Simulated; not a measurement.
**HfIr3: equation of state with PBE**

HfIr3:

```
Ir Hf
1.0
     3.92600    0.00000    0.00000
     0.00000    3.92600    0.00000
     0.00000    0.00000    3.92600
Ir Hf
3 1
Cartesian
  1.9630 1.9630 0.0000
  1.9630 0.0000 1.9630
  0.0000 1.9630 1.9630
  0.0000 0.0000 0.0000
```

```yaml
Program: an electronic-structure code
Task: equation of state
Functional: PBE
Potentials_or_basis: built-in PAW
Cutoff: 420 eV
Density_cutoff: 1680 eV
k_mesh: 7 × 7 × 7
Occupations: fermi-dirac, width 0.05 eV
Spin: no spin polarisation
```

| Item | Value |
| --- | --- |
| Equilibrium volume | 15.62 Å³/atom |
| Bulk modulus | 278 GPa |
| Pressure derivative of the bulk modulus | 4.7 |

Energy against volume, from the lowest point:
```tsv
volume (Å³/atom)	energy (meV/atom)
14.221	129.78
14.523	76.38
14.826	38.24
15.128	13.72
15.431	1.41
15.733	0.00
16.036	8.34
```

All runs of the series together: 15 s on 2 threads of Arm Neoverse V1, on a shared host.

The run has no spin-orbit coupling, so splittings on Hf, Ir are missing. Zero-point motion and thermal expansion aren't in these numbers.
